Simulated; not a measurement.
# CsH: the band gap up the ladder of functionals

The task here is to estimate one member of a computed series from the others.

The runs shown are made with an electronic-structure code. PAW datasets, plane waves. The values are computed, spin-unpolarised, and not measurements.

### The structure to begin with

The cell was relaxed beforehand with r2SCAN.

Space group Fm-3m (No. 225), cubic; conventional cell a = 6.378 Å, 32.44 Å³ an atom. Around Cs lie 6 H at 3.19 Å; around H lie 6 Cs at 3.19 Å.

Coordinates:

```
Cs H
1.0
     0.00000    3.18920    3.18920
     3.18920    0.00000    3.18920
     3.18920    3.18920    0.00000
Cs H
1 1
Cartesian
  0.0000 0.0000 0.0000
  3.1892 3.1892 3.1892
```

Set-up of the first run:

input.yaml reads:

```yaml
crystal:
  lattice:
    - [0.0, 3.1891955899, 3.1891955899]
    - [3.1891955899, 0.0, 3.1891955899]
    - [3.1891955899, 3.1891955899, 0.0]
  atoms:
    - { symbol: Cs, position: [0.0, 0.0, 0.0] }
    - { symbol: H, position: [0.5, 0.5, 0.5] }
kpoints:
  mp_grid: { grid: [8, 8, 8] }
  band_path:
    path:
      - [[0.0, 0.0, 0.0], [0.5, -1.223237679459e-35, 0.5], [0.625, 0.25, 0.625]]
      - [[0.375, 0.375, 0.75], [0.0, 0.0, 0.0], [0.5, 0.5, 0.5], [0.5, 0.25, 0.75], [0.5, -1.223237679459e-35, 0.5]]
    npoints: 10
hamiltonian:
  xc: pbe
scf:
  occupations: { method: fermi_dirac, width: 0.02 }
  n_extra_bands: 4
output:
  forces: true
  stress: true
  eigenvalues: true
  write_density: true
  write_potential: true
  elf: true
  volumetric_format: npy
```

On the command line:

```console
dft run input.yaml --threads 2 --pin off --max-ram 20275MiB --backend cpu --events-out ev --progress --plain --runs-dir out
```

Among the steps run: Band structure with PBE; Single point with r2SCAN; HSE06 at the same geometry; PBE+SOC; Single point with PBE0; LDA; Quasiparticle levels, G0W0@PBE; DDH-PBE0 at the same geometry; HSE06+SOC at the same geometry; Hartree-Fock at the same geometry; Single point with r2SCAN0.

One of the session's tables, all rows but one given; the rest of the session is left out.

```
                     level  gap (eV)
                       PBE      2.33
                    r2SCAN      2.68
                     HSE06      3.26
                   PBE+SOC      2.33
                      PBE0      3.97
                       LDA      1.96
G0W0@PBE (193 empty bands)      4.17
G0W0@PBE (480 empty bands)      4.23
                  DDH-PBE0         ?
                 HSE06+SOC      3.26
              Hartree-Fock      9.33
                   r2SCAN0      4.14
```

Estimate the missing values for DDH-PBE0.

The run gave: gap (eV): 4.49. In the column «gap (eV)» it lies between G0W0@PBE (480 empty bands) (4.23) and Hartree-Fock (9.33).

Meshes: PBE 8×8×8, r2SCAN 8×8×8, HSE06 6×6×6, PBE+SOC 8×8×8, PBE0 6×6×6, LDA 8×8×8, DDH-PBE0 6×6×6, HSE06+SOC 4×4×4, Hartree-Fock 6×6×6, r2SCAN0 6×6×6

LDA gives the least gap, 1.96 eV, and Hartree-Fock the largest, 9.33 eV. PBE reaches 55 % of the G0W0@PBE value, and r2SCAN 63 %. PBE0 lies 0.71 eV above HSE06, which differs from it by screening the long-range exchange. Hartree-Fock lies above G0W0@PBE by 5.1 eV. No extrapolation in bands, cutoff or mesh was made for G0W0.

Limits of these values: Warnings in the runs' records: stress scf threshold loose, stress exchange threshold loose.

Timing: 12 timed runs behind this (inputs of 2 atoms) took 0.74 to 27 s of wall time each (median 13 s), on 2 threads of AMD EPYC 7R13 (Zen 3), plus one NVIDIA H100 GPU for 9 of the runs. Among them: LDA single point, 0.74 s on 2 threads; PBE band structure, 0.99 s on 2 threads; r2SCAN single point, 2 s on 2 threads; HSE06 single point, 18 s on one NVIDIA H100 GPU, with 2 threads; PBE0 single point, 20 s on one NVIDIA H100 GPU, with 2 threads; r2SCAN0 single point, 25 s on one NVIDIA H100 GPU, with 2 threads. This isn't a like-for-like benchmark. The hosts were shared, so the times are rough. The program was a development build.
